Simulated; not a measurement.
# YNiC2: moment against volume, part 2 of 2

Aim: scale the cell of YNiC2 and follow its moments, with and without spin polarisation. Methods of the runs shown: LAPW. Companion runs by PAW are cited. Its runs: free moments (LAPW); volume scaled by 0.86 (LAPW); volume scaled by 0.86, no spin polarisation (LAPW); volume scaled by 0.96 (LAPW); volume scaled by 0.96, no spin polarisation (LAPW); volume scaled by 1.04 (LAPW); volume scaled by 1.04, no spin polarisation (LAPW).

DFT LDA; a Materials Project cell. The steps go on from the part before.

## (5) Volume scaled by 0.96, LAPW

The input, input.yaml:

```yaml
crystal:
  lattice:
    - [3.5617209977, 0.0, 0.0]
    - [0.0, 2.2124840428, 2.9508076143]
    - [0.0, -2.2124840428, 2.9508076143]
  atoms:
    - { symbol: "Y", position: [0.0, 0.00313647, 0.00313647], spin: 0.6 }
    - { symbol: Ni, position: [0.5, 0.61343209, 0.61343209], spin: 1.5 }
    - { symbol: C, position: [0.5, 0.45584038, 0.15059106] }
    - { symbol: C, position: [0.5, 0.15059106, 0.45584038] }
magnetization:
  spin_polarized: true
kpoints:
  mp_grid: { grid: [9, 9, 9] }
scf:
  occupations: { method: fermi_dirac, width: 0.1 }
  lower_state_search: "off"
hamiltonian:
  xc: lda
  pseudopotentials: { kind: all_electron, lapw: { basis_error: 0.001 } }
output:
  forces: true
  stress: true
  eigenvalues: false
  populations: true
```

Started as:

```bash
$ dft run input.yaml --threads 2 --pin off --max-ram 6144MiB --backend cpu --events-out ev --progress --plain --runs-dir out
```

Log, cut to the lines that bear on the results:

```text
settings of this run that can trade accuracy for cost: output.eigenvalues: false. Do not mix this run's numbers with those of runs without the same settings; the input reference describes each key
Y: projections on atomic orbitals take those of the free atom 1s2 2s2 2p6 3s2 3p6 3d10 4s2 4p6 4d1 5s2, of charge +0.00 (hamiltonian.pseudopotentials.projection_atoms)
Ni: projections on atomic orbitals take those of the free atom 1s2 2s2 2p6 3s2 3p6 3d8 4s2, of charge +0.00 (hamiltonian.pseudopotentials.projection_atoms)
C: projections on atomic orbitals take those of the free atom 1s2 2s2 2p2, of charge +0.00 (hamiltonian.pseudopotentials.projection_atoms)
LAPW: plane waves up to 12.402 Å⁻¹, error target 1.0e-3 eV per atom; small_component_spin mean_spin; C in spheres of 0.675 Å, 6 of its electrons in bands, Dirac shells []; Ni in spheres of 0.941 Å, 18 of its electrons in bands, Dirac shells []; Y in spheres of 0.941 Å, 29 of its electrons [...]
Pseudopotentials: kind: all_electron
[...]
WARN: the starting moments were not kept: the SCF closed with an absolute magnetisation of 4.7e-6 μB, where they sum to 2.1 μB in size (2 sites). That is at most 0.1 of that sum. Measured as dr2_m measures the in/out step, that magnetisation stands 1.3e-12 eV from none, at or under the [...]
Free energy (F): -135392.611178 eV
[...]
E sigma→0 (E₀):  -135392.590497 eV
Entropy (-TS):   -0.041361 eV (-10.340 meV/atom)
Fermi energy:    15.458359 eV
[...]
--- Forces (eV/Å), atoms counted from 1 ---
  atom   1  Y      0.00000000     0.00000000    -0.03337768
  atom   2  Ni     0.00000000     0.00000000     0.09734228
  atom   3  C      0.00000000     0.49691995    -0.03198180
  atom   4  C      0.00000000    -0.49691995    -0.03198180
[...]
--- Stress (GPa, compression-positive) ---
       -2.254587       0.000000      -0.000000
        0.000000       1.985791      -0.000000
       -0.000000      -0.000000      -1.288113
  P = ⅓ Tr σ = -0.5190 GPa (-5.190 kbar)
--- Löwdin populations: 4 sites ---
  site symbol       q [e]    m [muB]
     0      Y     38.5161     0.0000
     1     Ni     27.2002    -0.0000
     2      C      6.5425     0.0000
     3      C      6.5425     0.0000
  spilling = 0.002513 (of n_electrons = 79.000000)
settings of this run that can trade accuracy for cost: output.eigenvalues: false. Do not mix this run's numbers with those of runs without the same settings; the input reference describes each key
```

Wall time 5.4 min (2 threads of Arm Neoverse V2, shared host); peak memory 1.4 GiB.

Result: total moment 0.00 μB; site moments Y1 0.00, Ni2 0.00, C3 0.00, C4 0.00 μB; pressure -0.52 GPa.

## (6) Volume scaled by 0.96, no spin polarisation, LAPW

The input, input.yaml:

```yaml
crystal:
  lattice:
    - [3.5617209977, 0.0, 0.0]
    - [0.0, 2.2124840428, 2.9508076143]
    - [0.0, -2.2124840428, 2.9508076143]
  atoms:
    - { symbol: "Y", position: [0.0, 0.00313647, 0.00313647] }
    - { symbol: Ni, position: [0.5, 0.61343209, 0.61343209] }
    - { symbol: C, position: [0.5, 0.45584038, 0.15059106] }
    - { symbol: C, position: [0.5, 0.15059106, 0.45584038] }
kpoints:
  mp_grid: { grid: [9, 9, 9] }
scf:
  occupations: { method: fermi_dirac, width: 0.1 }
  lower_state_search: "off"
hamiltonian:
  xc: lda
  pseudopotentials: { kind: all_electron, lapw: { basis_error: 0.001 } }
output:
  forces: true
  stress: true
  eigenvalues: false
```

Started as:

```bash
$ dft run input.yaml --threads 2 --pin off --max-ram 6144MiB --backend cpu --events-out ev --progress --plain --runs-dir out
```

Log, cut to the lines that bear on the results:

```text
settings of this run that can trade accuracy for cost: output.eigenvalues: false. Do not mix this run's numbers with those of runs without the same settings; the input reference describes each key
LAPW: plane waves up to 12.402 Å⁻¹, error target 1.0e-3 eV per atom; small_component_spin mean_spin; C in spheres of 0.675 Å, 6 of its electrons in bands, Dirac shells []; Ni in spheres of 0.941 Å, 18 of its electrons in bands, Dirac shells []; Y in spheres of 0.941 Å, 29 of its electrons [...]
[... 5 set-up lines as earlier in the session ...]
[...]
Crystal: 4 atoms, lattice volume = 46.506 Å³
[...]
SCF iter  12: F=-135392.611178 eV  HF=-135392.611178 eV  |F-HF|=1.89e-8  |Δ(HF+E_count)|=   5.20e-8  Δρ=4.57e-6  dr2=1.20e-8  ethr=2.73e-10  ⟨swp⟩=3.0  Hψ=12560  notcnv=0
[...]
SCF converged after 12 iterations
Free energy (F): -135392.611178 eV
[...]
E sigma→0 (E₀):  -135392.590497 eV
Entropy (-TS):   -0.041362 eV (-10.340 meV/atom)
Fermi energy:    15.458333 eV
[...]
--- Forces (eV/Å), atoms counted from 1 ---
  atom   1  Y      0.00000000     0.00000000    -0.03337590
  atom   2  Ni     0.00000000     0.00000000     0.09736652
  atom   3  C      0.00000000     0.49691116    -0.03200537
  atom   4  C      0.00000000    -0.49691116    -0.03200537
[...]
--- Stress (GPa, compression-positive) ---
       -2.254527       0.000000      -0.000000
        0.000000       1.986225      -0.000000
       -0.000000      -0.000000      -1.287582
  P = ⅓ Tr σ = -0.5186 GPa (-5.186 kbar)
settings of this run that can trade accuracy for cost: output.eigenvalues: false. Do not mix this run's numbers with those of runs without the same settings; the input reference describes each key
```

Run time: 2 min. Hardware: 2 threads of Arm Neoverse V2, shared host; peak memory 1.1 GiB.

In short: pressure -0.52 GPa.

## (7) Volume scaled by 1.04, LAPW

The input, input.yaml:

```yaml
crystal:
  lattice:
    - [3.6580300212, 0.0, 0.0]
    - [0.0, 2.2723096658, 3.0305975248]
    - [0.0, -2.2723096658, 3.0305975248]
  atoms:
    - { symbol: "Y", position: [0.0, 0.00313647, 0.00313647], spin: 0.6 }
    - { symbol: Ni, position: [0.5, 0.61343209, 0.61343209], spin: 1.5 }
    - { symbol: C, position: [0.5, 0.45584038, 0.15059106] }
    - { symbol: C, position: [0.5, 0.15059106, 0.45584038] }
magnetization:
  spin_polarized: true
kpoints:
  mp_grid: { grid: [9, 9, 9] }
scf:
  occupations: { method: fermi_dirac, width: 0.1 }
  lower_state_search: "off"
hamiltonian:
  xc: lda
  pseudopotentials: { kind: all_electron, lapw: { basis_error: 0.001 } }
output:
  forces: true
  stress: true
  eigenvalues: false
  populations: true
```

Started as:

```bash
$ dft run input.yaml --threads 2 --pin off --max-ram 6144MiB --backend cpu --events-out ev --progress --plain --runs-dir out
```

Log, cut to the lines that bear on the results:

```text
settings of this run that can trade accuracy for cost: output.eigenvalues: false. Do not mix this run's numbers with those of runs without the same settings; the input reference describes each key
Y: projections on atomic orbitals take those of the free atom 1s2 2s2 2p6 3s2 3p6 3d10 4s2 4p6 4d1 5s2, of charge +0.00 (hamiltonian.pseudopotentials.projection_atoms)
Ni: projections on atomic orbitals take those of the free atom 1s2 2s2 2p6 3s2 3p6 3d8 4s2, of charge +0.00 (hamiltonian.pseudopotentials.projection_atoms)
C: projections on atomic orbitals take those of the free atom 1s2 2s2 2p2, of charge +0.00 (hamiltonian.pseudopotentials.projection_atoms)
LAPW: plane waves up to 12.079 Å⁻¹, error target 1.0e-3 eV per atom; small_component_spin mean_spin; C in spheres of 0.694 Å, 6 of its electrons in bands, Dirac shells []; Ni in spheres of 0.964 Å, 18 of its electrons in bands, Dirac shells []; Y in spheres of 0.964 Å, 29 of its electrons [...]
[... 1 set-up line as earlier in the session ...]
[...]
WARN: the starting moments were not kept: the SCF closed with an absolute magnetisation of 4.9e-6 μB, where they sum to 2.1 μB in size (2 sites). That is at most 0.1 of that sum. Measured as dr2_m measures the in/out step, that magnetisation stands 1.3e-12 eV from none, at or under the [...]
Free energy (F): -135392.416684 eV
[...]
E sigma→0 (E₀):  -135392.394809 eV
Entropy (-TS):   -0.043750 eV (-10.937 meV/atom)
Fermi energy:    14.074665 eV
[...]
--- Forces (eV/Å), atoms counted from 1 ---
  atom   1  Y      0.00000000     0.00000000     0.00398011
  atom   2  Ni     0.00000000     0.00000000     0.06382798
  atom   3  C      0.00000000    -0.64326974    -0.03390374
  atom   4  C      0.00000000     0.64326974    -0.03390374
[...]
--- Stress (GPa, compression-positive) ---
      -10.977067       0.000000      -0.000000
        0.000000     -17.346593      -0.000000
       -0.000000      -0.000000     -15.324371
  P = ⅓ Tr σ = -14.5493 GPa (-145.493 kbar)
--- Löwdin populations: 4 sites ---
  site symbol       q [e]    m [muB]
     0      Y     38.4498     0.0000
     1     Ni     27.2277    -0.0000
     2      C      6.5578     0.0000
     3      C      6.5578     0.0000
  spilling = 0.002620 (of n_electrons = 79.000000)
settings of this run that can trade accuracy for cost: output.eigenvalues: false. Do not mix this run's numbers with those of runs without the same settings; the input reference describes each key
```

Run time: 5.7 min. Hardware: 2 threads of Arm Neoverse V2, shared host; peak memory 1.5 GiB.

Read from it: total moment 0.00 μB; site moments Y1 0.00, Ni2 0.00, C3 0.00, C4 0.00 μB; pressure -14.55 GPa.

## (8) Volume scaled by 1.04, no spin polarisation, LAPW

The input, input.yaml:

```yaml
crystal:
  lattice:
    - [3.6580300212, 0.0, 0.0]
    - [0.0, 2.2723096658, 3.0305975248]
    - [0.0, -2.2723096658, 3.0305975248]
  atoms:
    - { symbol: "Y", position: [0.0, 0.00313647, 0.00313647] }
    - { symbol: Ni, position: [0.5, 0.61343209, 0.61343209] }
    - { symbol: C, position: [0.5, 0.45584038, 0.15059106] }
    - { symbol: C, position: [0.5, 0.15059106, 0.45584038] }
kpoints:
  mp_grid: { grid: [9, 9, 9] }
scf:
  occupations: { method: fermi_dirac, width: 0.1 }
  lower_state_search: "off"
hamiltonian:
  xc: lda
  pseudopotentials: { kind: all_electron, lapw: { basis_error: 0.001 } }
output:
  forces: true
  stress: true
  eigenvalues: false
```

Started as:

```bash
$ dft run input.yaml --threads 2 --pin off --max-ram 6144MiB --backend cpu --events-out ev --progress --plain --runs-dir out
```

Log, cut to the lines that bear on the results:

```text
settings of this run that can trade accuracy for cost: output.eigenvalues: false. Do not mix this run's numbers with those of runs without the same settings; the input reference describes each key
LAPW: plane waves up to 12.079 Å⁻¹, error target 1.0e-3 eV per atom; small_component_spin mean_spin; C in spheres of 0.694 Å, 6 of its electrons in bands, Dirac shells []; Ni in spheres of 0.964 Å, 18 of its electrons in bands, Dirac shells []; Y in spheres of 0.964 Å, 29 of its electrons [...]
[... 5 set-up lines as earlier in the session ...]
[...]
Crystal: 4 atoms, lattice volume = 50.382 Å³
[...]
SCF iter  13: F=-135392.416684 eV  HF=-135392.416684 eV  |F-HF|=6.17e-9  |Δ(HF+E_count)|=   6.89e-8  Δρ=3.12e-6  dr2=1.03e-8  ethr=3.29e-10  ⟨swp⟩=2.2  Hψ=12294  notcnv=0
[...]
SCF converged after 13 iterations
Free energy (F): -135392.416684 eV
[...]
E sigma→0 (E₀):  -135392.394808 eV
Entropy (-TS):   -0.043751 eV (-10.938 meV/atom)
Fermi energy:    14.074647 eV
[...]
--- Forces (eV/Å), atoms counted from 1 ---
  atom   1  Y      0.00000000     0.00000000     0.00397265
  atom   2  Ni     0.00000000     0.00000000     0.06385237
  atom   3  C      0.00000000    -0.64324207    -0.03392199
  atom   4  C      0.00000000     0.64324207    -0.03392199
[...]
--- Stress (GPa, compression-positive) ---
      -10.977080       0.000000      -0.000000
        0.000000     -17.346597      -0.000000
       -0.000000      -0.000000     -15.324274
  P = ⅓ Tr σ = -14.5493 GPa (-145.493 kbar)
settings of this run that can trade accuracy for cost: output.eigenvalues: false. Do not mix this run's numbers with those of runs without the same settings; the input reference describes each key
```

Wall time 2.2 min (2 threads of Arm Neoverse V2, shared host); peak memory 1.1 GiB.

Read from it: pressure -14.55 GPa.

## (9) Side by side

The PAW rows are taken from companion runs at the same settings.

| method | volume × | start | largest site moment (μB) | total moment (μB) | pressure (GPa) | gain by magnetism (meV/atom) |
| --- | --- | --- | --- | --- | --- | --- |
| LAPW | 0.86 | no spin | – | – | 28.2 | – |
| LAPW | 0.86 | moments | 0.00 | 0.00 | 28.2 | 0.0 |
| LAPW | 0.96 | no spin | – | – | -0.5 | – |
| LAPW | 0.96 | moments | 0.00 | 0.00 | -0.5 | 0.0 |
| LAPW | 1 | moments | 0.00 | 0.00 | -8.3 | – |
| LAPW | 1.04 | no spin | – | – | -14.5 | – |
| LAPW | 1.04 | moments | 0.00 | 0.00 | -14.5 | 0.0 |
| PAW | 0.66 | no spin | – | – | 166.6 | – |
| PAW | 0.66 | moments | 0.00 | 0.00 | 166.6 | 0.0 |
| PAW | 0.74 | no spin | – | – | 91.7 | – |
| PAW | 0.74 | moments | 0.00 | 0.00 | 91.7 | 0.0 |
| PAW | 0.8 | no spin | – | – | 54.6 | – |
| PAW | 0.8 | moments | 0.00 | 0.00 | 54.6 | 0.0 |
| PAW | 0.86 | no spin | – | – | 28.1 | – |
| PAW | 0.86 | moments | 0.00 | 0.00 | 28.1 | 0.0 |
| PAW | 0.92 | no spin | – | – | 9.1 | – |
| PAW | 0.92 | moments | 0.00 | 0.00 | 9.1 | 0.0 |
| PAW | 0.92 | small moments | 0.00 | 0.00 | 9.1 | 0.0 |
| PAW | 0.96 | no spin | – | – | -0.5 | – |
| PAW | 0.96 | moments | 0.00 | 0.00 | -0.5 | 0.0 |
| PAW | 0.96 | small moments | 0.00 | 0.00 | -0.5 | 0.0 |
| PAW | 1 | no spin | – | – | -8.3 | – |
| PAW | 1 | moments | 0.00 | 0.00 | -8.3 | 0.0 |
| PAW | 1.04 | no spin | – | – | -14.5 | – |
| PAW | 1.04 | moments | 0.00 | 0.00 | -14.5 | 0.0 |
| PAW | 1.1 | no spin | – | – | -21.7 | – |
| PAW | 1.1 | moments | 0.00 | 0.00 | -21.7 | 0.0 |
| PAW | 1.1 | small moments | 0.00 | 0.00 | -21.7 | 0.0 |
| PAW | 1.25 | no spin | – | – | -31.8 | – |
| PAW | 1.25 | moments | 0.00 | 0.00 | -31.8 | 0.0 |
| PAW | 1.25 | small moments | 0.00 | 0.00 | -31.8 | 0.0 |

## (10) Outcome

What follows sums up all 2 parts.

| quantity | value |
| --- | --- |
| total moment at 0.66 (PAW) | 0.00 μB |
| total moment at 1 (PAW) | 0.00 μB |
| total moment at 1.25 (PAW) | 0.00 μB |

In words: By PAW the cell keeps no net moment at any of these volumes.
